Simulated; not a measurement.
## ZnSe: Gd on a Zn site

Computed with a plane-wave PAW code (scalar-relativistic, PAW set soft_2): PBEsol, collinear spin, 420 eV cutoff, k-mesh 2×2×2 shifted by half a step.

The relaxed host crystal (Kohn–Sham gap 1.24 eV over the whole zone):

```yaml
crystal:
  lattice:
    - [0.00000, 2.81662, 2.81662]
    - [2.81662, 0.00000, 2.81662]
    - [2.81662, 2.81662, 0.00000]
  atoms:
    - { symbol: Zn, position: [0.00000, 0.00000, 0.00000] }
    - { symbol: Se, position: [0.75000, 0.75000, 0.75000] }
```

Supercell of 32 atoms, rows of the matrix [[-1,3,-1],[3,-1,-1],[-1,-1,-1]] times the cell vectors; Gd on a Zn site at (0.000, 0.000, 0.000) in fractions of the cell above. Atoms are relaxed at the host's cell; charged cells sit in a uniform background.

Task: How does the lattice relax around the defect, and where do the electrons go?

Result: Distances from the Gd atom (Å), by shell of the perfect crystal:

```csv
shell,perfect crystal,charge +1,charge 0
4 Se,2.44,2.71,2.74
```

| charge | moment of the cell (μB) | moment on Gd (μB) | 4f electrons on Gd | gap of the cell on the mesh (eV) | carriers |
| --- | --- | --- | --- | --- | --- |
| +1 | 7.00 | 6.91 | 7.1 | 1.44 | none in the bands |
| 0 | 6.00 | 6.53 | 7.4 | 0.16 | in a band of the host or near its edge |

On this mesh the host's own supercell has a gap of 3.15 eV.

The moment on Gd matches Gd3+ (4f7) at charge +1. At charge 0 the 4f count on Gd is 0.3 higher than at +1: part of the added electron fills a 4f level at the band edge, which lies too low without a U, and no level is taken from that state.

No formation energy is given, since the neutral cell holds a carrier in a band.

Caveats: open f or d shells may hold a state above the lowest; at charge +1: Gd without a U keeps its half-filled shell, but its 4f levels lie too near the Fermi level; at charge 0: part of an electron has entered Gd's empty 4f levels, which lie too low without a U; semilocal functionals make gaps too small, which shifts levels too; small supercell, so energies and levels can be off by tenths of an eV; the atoms kept the symmetry of the start, so a distorted state could lie lower.

Time and hardware: 6 of the runs behind this took 1.3 s to 2.5 min of wall time each (median 12 s), on 8 threads of Arm Neoverse V1. Among them: PBEsol cell relaxation (2 atoms), 2.1 s; PBEsol phonon run, 9.2 s; PBEsol single point (32 atoms), 16 s; PBEsol relaxation (2 runs, 32 atoms), 2 to 2.5 min each. Launch command: `dft run input.yaml --threads 8 --pin off --max-ram 16384MiB --backend cpu --events-out ev --progress --plain --runs-dir out`. This isn't a like-for-like benchmark. The machines were shared, and the program was a development build.
